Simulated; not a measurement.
SiO2:

```xyz
9
Lattice="4.9166 0.0000 0.0000 -2.4583 4.2579 0.0000 0.0000 0.0000 5.4316" Properties=species:S:1:pos:R:3 pbc="T T T"
Si    2.3049    0.0000    3.6211
Si    1.3058    2.2618    0.0000
Si   -1.1524    1.9961    1.8105
O     3.2409    0.6154    2.4561
O     2.7632    2.4989    0.6455
O     1.3708    1.1435    4.2666
O     0.3049    1.7589    1.1650
O     0.7826    3.6424    4.7861
O    -1.0875    3.1144    2.9756
```

The cell comes from a database or a generator and needn't be the stable form of this composition.

| Item | Value |
| --- | --- |
| Program | unnamed code |
| Task | relaxation of cell and atoms |
| Functional | RPBE |
| Dispersion | D3(BJ) |
| Potentials or basis | built-in PAW |
| Cutoff | 420 eV (not typed: the program's choice for these potentials) |
| k mesh | 6 × 6 × 5 |
| Occupations | fermi-dirac, width 0.05 eV |
| Spin | no spin polarisation |

At the start: volume 12.63 Å³/atom.

Q: Where does the relaxation end?

A: It ends after 10 steps and the volume is 11.79 Å³/atom (-6.7 %); space group P3_221 (No. 154, to 0.05 Å).

The path:
| step | energy change (eV) | largest force (eV/Å) | volume (Å³) |
| --- | --- | --- | --- |
| 1 | 0.0000 | 0.4033 | 113.71 |
| 2 | -0.0186 | 0.3221 | 113.83 |
| 3 | -0.0782 | 0.1167 | 112.28 |
| 4 | -0.1036 | 0.1630 | 110.34 |
| 5 | -0.1425 | 0.0232 | 107.06 |
| 6 | -0.1434 | 0.0036 | 106.88 |
| 7 | -0.1274 | 0.0037 | 106.88 |
| 8 | -0.1305 | 0.0019 | 106.22 |
| 9 | -0.1308 | 0.0006 | 106.13 |
| 10 | -0.1284 | 0.0006 | 106.13 |

Final structure:
```
Si O
1.0
     4.79506    0.00000    0.00000
    -2.39753    4.15265    0.00000
     0.00000    0.00000    5.33012
Si O
3 6
Direct
  0.45672 0.00000 0.66667
  0.54328 0.54328 0.00000
  0.00000 0.45672 0.33333
  0.70960 0.11326 0.43312
  0.88674 0.59634 0.09979
  0.40366 0.29040 0.76645
  0.29040 0.40366 0.23355
  0.59634 0.88674 0.90021
  0.11326 0.70960 0.56688
```

Caveat: the plane-wave basis is chosen anew once the cell has moved, so the energies of steps on either side of that aren't comparable; the pressure holds a Pulay correction of +0.6 GPa for the finite cutoff; the PAW data sets come from PBE, with cores solved anew for the run's functional, which leaves a small shift of forces and pressure.

Cost: the RPBE+D3(BJ) cell relaxation behind this (9 atoms in its input) needed 58 s on 4 threads of Intel Xeon at 2.5 GHz (Skylake/Cascade Lake), with a peak memory of 0.47 GiB. Command: `dft run input.yaml --threads 4 --pin off --max-ram 11264MiB --backend cpu --events-out ev --progress --plain --runs-dir out`. The host was shared with other jobs. The program was a development build.
